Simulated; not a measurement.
# PrO (Fm-3m): single point with PBE

Aim: the single point of PrO with PBE.

Program: an electronic-structure code. These are calculated values, not measurements. Logs are shortened: lines on timing, memory, paths and dates and some standing lists are left out, and cuts for length are marked.

## 1. The crystal as given

It takes space group Fm-3m (No. 225, cubic). The conventional cell has a = 5.079 Å, b = 5.079 Å, c = 5.079 Å, α = 90.00°, β = 90.00°, γ = 90.00°. Pr (site symmetry m-3m) has 6 O at 2.54 Å as nearest neighbours. O (site symmetry m-3m) is surrounded by 6 Pr at 2.54 Å.

The cell comes from a database or a generator and needn't be the stable form of this composition.

## 2. Single point, PBE, collinear spin, ferromagnetic start

Input file input.yaml:

```yaml
crystal:
  lattice:
    - [0.0, 2.5393665511, 2.5393665511]
    - [2.5393665511, 0.0, 2.5393665511]
    - [2.5393665511, 2.5393665511, 0.0]
  atoms:
    - { symbol: Pr, position: [0.0, 0.0, 0.0], spin: 3.5 }
    - { symbol: O, position: [0.5, 0.5, 0.5] }
hamiltonian:
  xc: pbe
  pseudopotentials: { kind: paw }
magnetization:
  spin_polarized: true
kpoints:
  mp_grid: { grid: [9, 9, 9] }
scf:
  occupations: { method: fermi_dirac, width: 0.05 }
output:
  forces: true
  stress: true
  eigenvalues: true
```

Potentials or basis: built-in PAW.

Started as:

```console
> dft run input.yaml --threads 2 --pin off --max-ram 5120MiB --backend cpu --events-out ev --progress --plain --runs-dir out
```

The log of the run:

```text
Warning: where this run starts from atoms, the 4f shell of Pr (site 0, from 0) starts with a moment of 2.02 μB, by Hund's first rule and in the place of the 3.50 μB that the deck gives it, the electrons of either spin spread evenly over its orbitals. The first iterations hold it so, then one of them chooses the order of the orbitals in the run's own bands; that SCF has its whole band count from the start. To start from spheres of the given moment, with no order chosen, type scf.initial_density.shell_occupations: []
Warning: RAYON_NUM_THREADS=2 ignored (pool sized by the plan → 2); use --threads N
band count auto-derived: 19 (N_el = 19.0; filled up to band 10; 16 by the electrons, moments and atoms)
Engine: dft, aarch64-unknown-linux-gnu
Pseudopotentials: kind: paw
Pseudopotential: Pr, paw, valence charge 13, recommended cutoff 420 eV (normal), Pr.paw
Pseudopotential: O, paw, valence charge 6, recommended cutoff 420 eV (normal), O.paw
Functional definition: PBE
  parameter kappa = 0.804
  parameter beta = 0.06672455060314922
  exchange = pbe_x(kappa = kappa, mu = beta*pi^2/3)
  correlation = pbe_c(beta = beta)
Crystal: 2 atoms, lattice volume = 32.750 Å³
Basis set: ecut = 420 eV, 645 PW (Γ), exchange–correlation on 50×50×50 points (8 copies of the dense FFT grid, shifted against one another)
Bands: 19, of which v1, the nominal top of the filled ones, is band 10 counted from 1 (9 counted from 0)
Symmetry: 48 space group operations
Space group: Fm-3m (ITA 225), of the structure as read, at distance tolerance 3.2e-5 Å
Magnetic group: BNS 225.116 (UNI 1618), of the structure as read, at distance tolerance 3.2e-5 Å
k-points: 35 of 729
Non-local potential: Pr, projectors of the file, l = 0: 3, l = 1: 2, l = 2: 2, l = 3: 3
Non-local potential: O, projectors of the file, l = 0: 2, l = 1: 2, l = 2: 1
PAW form: soft (Blöchl's): semilocal exchange-correlation on the pseudo side does not see the compensation charge
PAW one-centre angular grid: Pr, 590 points (default); XC on 64 Gauss nodes
PAW one-centre angular grid: O, 110 points (default); XC on 64 Gauss nodes
Initial density: superposition of atomic densities (chi_scale 0.1, normalization cell, long waves kept (reshape's long-wave potential 0.00 eV rms))
Initial wavefunctions: pseudopotential atomic-orbital guess
Functional: x = pbe(κ = 0.804, μ = 0.2195149727645171), c = pbe(β = 0.06672455060314922)
SCF iter   1: F=—  HF=-7507.102189 eV  |F-HF|=—  |Δ(HF+E_count)|=         —  Δρ=7.20e-2 (↑7.20e-2 ↓6.91e-2)  dr2=5.09e0  dr2_m=2.79e-1  M=1.950 μB ∫|m|=2.046 μB  β_m=0.30  ethr=3.10e-3  ⟨swp⟩=5.9  Hψ=5667  notcnv=0
preconditioner: auto → Kerker (q_TF=auto, 2.492 Å⁻¹)  [metal: Δε(μ)=0.002 eV  Ē_g=11.232 eV  σ=0.050 eV  W_gap=0.01  n_scr=14 (ndim 8)  ℏωp=26.8 eV  f_vac=0.000  D(μ)=12.65/eV (n_scr^D=330)]
spin=Collinear: Kerker preconditioning applied to the charge; magnetization (m = ρ↑ − ρ↓) channel mixes plain (no charge-response kernel on spin).
SCF iter   2: F=—  HF=-7505.648479 eV  |F-HF|=—  |Δ(HF+E_count)|=    1.45e0  Δρ=3.01e-2 (↑3.01e-2 ↓2.91e-2)  dr2=5.26e-1  dr2_m=1.60e-1  M=2.037 μB ∫|m|=2.115 μB  β_m=0.37  ethr=3.10e-3  ⟨swp⟩=2.1  Hψ=2815  notcnv=0  defer=105
SCF iter   3: F=—  HF=-7505.377320 eV  |F-HF|=—  |Δ(HF+E_count)|=   2.71e-1  Δρ=1.67e-2 (↑1.67e-2 ↓1.45e-2)  dr2=1.10e-1  dr2_m=5.69e-2  M=2.106 μB ∫|m|=2.184 μB  β_m=0.68  ethr=2.77e-3  ⟨swp⟩=2.0  Hψ=2136  notcnv=0  defer=107
SCF iter   4: F=—  HF=-7505.122081 eV  |F-HF|=—  |Δ(HF+E_count)|=   2.55e-1  Δρ=4.25e-3 (↑4.25e-3 ↓3.12e-3)  dr2=1.05e-2  dr2_m=1.70e-3  M=2.229 μB ∫|m|=2.332 μB  β_m=0.84  ethr=5.80e-4  ⟨swp⟩=2.7  Hψ=2728  notcnv=0  defer=107
SCF iter   5: F=—  HF=-7505.106564 eV  |F-HF|=—  |Δ(HF+E_count)|=   1.55e-2  Δρ=1.55e-3 (↑1.55e-3 ↓6.57e-4)  dr2=1.38e-3  dr2_m=1.75e-4  M=2.279 μB ∫|m|=2.398 μB  β_m=0.91  ethr=5.54e-5  ⟨swp⟩=2.0  Hψ=2826  notcnv=0  defer=107
SCF iter   6: F=—  HF=-7505.108014 eV  |F-HF|=—  |Δ(HF+E_count)|=         —  Δρ=1.52e-2 (↑1.52e-2 ↓1.44e-3)  dr2=1.15e-2  dr2_m=1.80e-2  M=2.358 μB ∫|m|=2.479 μB  β_m=0.91  ethr=7.25e-6  ⟨swp⟩=2.0  Hψ=2548  notcnv=0  defer=107
Mixer restart at iter 6: flushing history
[... 15 lines left out ...]
k-points: 45 of 729
SCF iter   1: F=—  HF=-7507.102185 eV  |F-HF|=—  |Δ(HF+E_count)|=         —  Δρ=7.20e-2 (↑7.20e-2 ↓6.91e-2)  dr2=5.09e0  dr2_m=2.79e-1  M=1.950 μB ∫|m|=2.046 μB  β_m=0.30  ethr=3.10e-3  ⟨swp⟩=5.9  Hψ=7217  notcnv=0
spin=Collinear: Kerker preconditioning applied to the charge; magnetization (m = ρ↑ − ρ↓) channel mixes plain (no charge-response kernel on spin).
SCF iter   2: F=—  HF=-7505.651442 eV  |F-HF|=—  |Δ(HF+E_count)|=    1.45e0  Δρ=3.01e-2 (↑3.01e-2 ↓2.91e-2)  dr2=5.26e-1  dr2_m=1.60e-1  M=2.037 μB ∫|m|=2.115 μB  β_m=0.37  ethr=3.10e-3  ⟨swp⟩=2.1  Hψ=3615  notcnv=0  defer=132
SCF iter   3: F=—  HF=-7505.380845 eV  |F-HF|=—  |Δ(HF+E_count)|=   2.71e-1  Δρ=1.68e-2 (↑1.68e-2 ↓1.45e-2)  dr2=1.10e-1  dr2_m=5.69e-2  M=2.106 μB ∫|m|=2.184 μB  β_m=0.68  ethr=2.77e-3  ⟨swp⟩=2.0  Hψ=2747  notcnv=0  defer=134
SCF iter   4: F=—  HF=-7505.125676 eV  |F-HF|=—  |Δ(HF+E_count)|=   2.55e-1  Δρ=4.25e-3 (↑4.25e-3 ↓3.12e-3)  dr2=1.05e-2  dr2_m=1.69e-3  M=2.229 μB ∫|m|=2.332 μB  β_m=0.84  ethr=5.80e-4  ⟨swp⟩=2.7  Hψ=3484  notcnv=0  defer=134
SCF iter   5: F=—  HF=-7505.110182 eV  |F-HF|=—  |Δ(HF+E_count)|=   1.55e-2  Δρ=1.55e-3 (↑1.55e-3 ↓6.56e-4)  dr2=1.38e-3  dr2_m=1.74e-4  M=2.278 μB ∫|m|=2.398 μB  β_m=0.91  ethr=5.54e-5  ⟨swp⟩=2.0  Hψ=3647  notcnv=0  defer=134
SCF iter   6: F=—  HF=-7505.111638 eV  |F-HF|=—  |Δ(HF+E_count)|=         —  Δρ=1.71e-2 (↑1.71e-2 ↓1.70e-3)  dr2=1.30e-2  dr2_m=2.28e-2  M=2.361 μB ∫|m|=2.482 μB  β_m=0.91  ethr=7.24e-6  ⟨swp⟩=2.0  Hψ=3281  notcnv=0  defer=134
Mixer restart at iter 6: flushing history
iteration 6: the lowest order of the open f orbitals that was found in this iteration's bands is taken; no other order was found there
SCF iter   7: F=—  HF=-7505.198744 eV  |F-HF|=—  |Δ(HF+E_count)|=         —  Δρ=4.74e-3 (↑4.74e-3 ↓8.56e-4)  dr2=5.27e-3  dr2_m=1.69e-3  M=2.397 μB ∫|m|=2.519 μB  β_m=0.91  ethr=7.24e-6  ⟨swp⟩=2.2  Hψ=3329  notcnv=0  defer=134
Mixer restart at iter 7: flushing history
SCF iter   8: F=—  HF=-7505.200887 eV  |F-HF|=—  |Δ(HF+E_count)|=         —  Δρ=1.72e-3 (↑1.72e-3 ↓7.84e-4)  dr2=1.02e-3  dr2_m=1.92e-4  M=2.394 μB ∫|m|=2.516 μB  β_m=0.91  ethr=7.24e-6  ⟨swp⟩=2.2  Hψ=3541  notcnv=0  defer=134
Mixer restart at iter 8: flushing history
SCF iter   9: F=—  HF=-7505.201750 eV  |F-HF|=—  |Δ(HF+E_count)|=   8.63e-4  Δρ=1.05e-3 (↑1.05e-3 ↓7.89e-4)  dr2=8.10e-4  dr2_m=2.55e-5  M=2.396 μB ∫|m|=2.521 μB  β_m=0.78  ethr=5.38e-6  ⟨swp⟩=2.1  Hψ=3406  notcnv=0  defer=126
SCF iter  10: F=—  HF=-7505.201463 eV  |F-HF|=—  |Δ(HF+E_count)|=   2.88e-4  Δρ=4.67e-4 (↑4.67e-4 ↓3.11e-4)  dr2=1.30e-4  dr2_m=8.44e-6  M=2.395 μB ∫|m|=2.519 μB  β_m=0.88  ethr=4.26e-6  ⟨swp⟩=2.5  Hψ=2947  notcnv=0  defer=125
SCF iter  11: F=—  HF=-7505.201576 eV  |F-HF|=—  |Δ(HF+E_count)|=   1.14e-4  Δρ=4.45e-4 (↑4.45e-4 ↓1.40e-4)  dr2=5.44e-5  dr2_m=1.56e-5  M=2.392 μB ∫|m|=2.516 μB  β_m=0.78  ethr=6.83e-7  ⟨swp⟩=2.2  Hψ=2094  notcnv=0  defer=125
SCF iter  12: F=—  HF=-7505.201610 eV  |F-HF|=—  |Δ(HF+E_count)|=   3.39e-5  Δρ=1.99e-4 (↑1.99e-4 ↓4.02e-5)  dr2=1.37e-5  dr2_m=3.03e-6  M=2.391 μB ∫|m|=2.516 μB  β_m=0.89  ethr=2.86e-7  ⟨swp⟩=2.0  Hψ=2566  notcnv=0  defer=125
SCF iter  13: F=—  HF=-7505.201624 eV  |F-HF|=—  |Δ(HF+E_count)|=   1.39e-5  Δρ=4.02e-5 (↑4.02e-5 ↓1.93e-5)  dr2=2.98e-7  dr2_m=1.31e-7  M=2.389 μB ∫|m|=2.513 μB  β_m=0.94  ethr=7.23e-8  ⟨swp⟩=2.0  Hψ=2619  notcnv=0  defer=125
SCF iter  14: F=—  HF=-7505.201626 eV  |F-HF|=—  |Δ(HF+E_count)|=   1.52e-6  Δρ=2.30e-5 (↑2.30e-5 ↓9.04e-6)  dr2=2.24e-7  dr2_m=3.20e-8  M=2.388 μB ∫|m|=2.512 μB  β_m=0.97  ethr=1.57e-9  ⟨swp⟩=2.0  Hψ=2637  notcnv=0  defer=125
SCF iter  15: F=—  HF=-7505.201626 eV  |F-HF|=—  |Δ(HF+E_count)|=   3.71e-7  Δρ=9.42e-6 (↑9.42e-6 ↓2.03e-6)  dr2=3.58e-8  dr2_m=6.30e-9  M=2.388 μB ∫|m|=2.512 μB  β_m=0.99  ethr=1.18e-9  ⟨swp⟩=2.0  Hψ=2607  notcnv=0  defer=125
SCF iter  16: F=-7505.201626 eV  HF=-7505.201626 eV  |F-HF|=2.19e-8  |Δ(HF+E_count)|=   3.60e-8  Δρ=1.01e-5 (↑1.01e-5 ↓2.44e-6)  dr2=2.79e-8  dr2_m=9.73e-9  M=2.388 μB ∫|m|=2.512 μB  ethr=1.88e-10  ⟨swp⟩=5.2  Hψ=6678  notcnv=0
SCF 2 converged in 16 iterations: F = -7505.201626 eV  dr2 = 2.79e-8
SCF converged after 16 iterations
Magnetization: 2.3883 μB (10.6942 up, 8.3058 down)
Absolute magnetization: 2.5123 μB (∫|ρ↑−ρ↓|, with the PAW one-centre terms)
Spin contamination: 0.0120 ħ² per cell (⟨S²⟩ above its minimum at these occupations)
Per-site moments (μB) at R_I (Å): [(2.08389793587908, 1.0474887023287502), (-0.04841318522318425, 1.0474887023287502)]
Free energy (F): -7505.201626 eV
Harris-Foulkes:  -7505.201626 eV  (|F-HF|=2.19e-8)
Internal energy: -7505.158360 eV  (E = F + TS)
E sigma→0 (E₀):  -7505.179993 eV
Entropy (-TS):   -0.043266 eV (-21.633 meV/atom)
Fermi energy:    15.473865 eV
--- Per-component energies (eV) ---
  E_band       = 47.391729
  E_kinetic    = 519.253424
  E_local      = -720.035365  (includes V_loc(G=0)·N_el)
  E_nonlocal   = 113.197922
  E_hartree    = 256.863488
  E_xc         = -298.261807
  E_vxc        = -340.802338  (∫ρ·V_xc dr)
  E_paw        = -5802.745173  (= ΣΔE_a)
  E_vpaw       = -37.947571  (= ΣTr[D̂ρ^β])
  E_aug_tail   = 0.002425  (compensation charges beyond the density's cutoff)
  E_ewald      = -1573.433275
  E_smearing   = -0.043266  (= −TS)
  E_closure    = -0.000000  (closes the sum)
  Σ components = -7505.201626   (vs F -7505.201626, Δ=0.00e0)
--- Forces (eV/Å), atoms counted from 1 ---
  atom   1  Pr    -0.00000000     0.00000000     0.00000000
  atom   2  O      0.00000000    -0.00000000     0.00000000
  max |Σ_I F_I| component: 2.44e-29 eV/Å
--- Stress (GPa, compression-positive) ---
       -4.141864      -0.000000      -0.000000
       -0.000000      -4.141864      -0.000000
       -0.000000       0.000000      -4.141864
  P = ⅓ Tr σ = -4.1419 GPa (-41.419 kbar)
--- Band table (eV; the first three rows and the last of 90) ---
  k-point 0 ↑: bands = ["-20.7810", "-3.6456", "-2.0941", "-2.0941", "-2.0941", "11.0687", "11.0687", "11.0687", "15.3483", "15.7134", "15.7134", "15.7134", "15.8725", "16.4567", "16.4567", "16.4567", "16.5103", "16.5103", "16.5103"]
  k-point 1 ↑: bands = ["-20.7527", "-4.0194", "-2.1104", "-2.1104", "-1.8122", "10.7487", "10.8973", "10.8973", "15.1962", "15.5790", "15.5790", "15.6898", "16.2287", "16.3370", "16.3370", "16.5248", "16.8715", "16.9101", "16.9101"]
  k-point 2 ↑: bands = ["-20.6797", "-4.6948", "-2.1510", "-2.1510", "-1.3706", "10.0843", "10.5009", "10.5009", "15.0735", "15.4170", "15.4170", "15.6895", "16.1914", "16.1945", "16.1945", "17.1467", "17.7376", "17.7376", "17.9816"]
  k-point 44 ↓: bands = ["-19.4260", "-4.5696", "-2.3601", "-2.3131", "-0.8985", "10.0128", "11.2375", "11.3317", "15.9928", "16.4214", "16.9584", "17.1230", "17.1747", "17.2923", "17.4755", "18.1872", "18.5573", "20.1326", "22.5268"]
```

Wall time 12 s (2 threads of Arm Neoverse V2, shared host); peak memory 0.34 GiB.

Results:

| Property | Result |
| --- | --- |
| Free energy | -7505.2016 eV |
| Pressure | -4.1 GPa |
| Band gap on the k mesh | none (metal or under the smearing width) |
| Net moment | 2.39 μB per cell |
| Absolute moment | 2.51 μB per cell |
| Site moments | Pr +2.08; O -0.05 μB |

Caveat: the magnetic or orbital state may not be the lowest; the pressure holds a Pulay correction of +0.4 GPa for the finite cutoff; spin-orbit coupling is left out, which moves the levels of the heavy elements; without U or exact exchange the f levels are misplaced, which can close gaps and shift moments and volumes. The state reached can hang on the start; a lower one may exist.
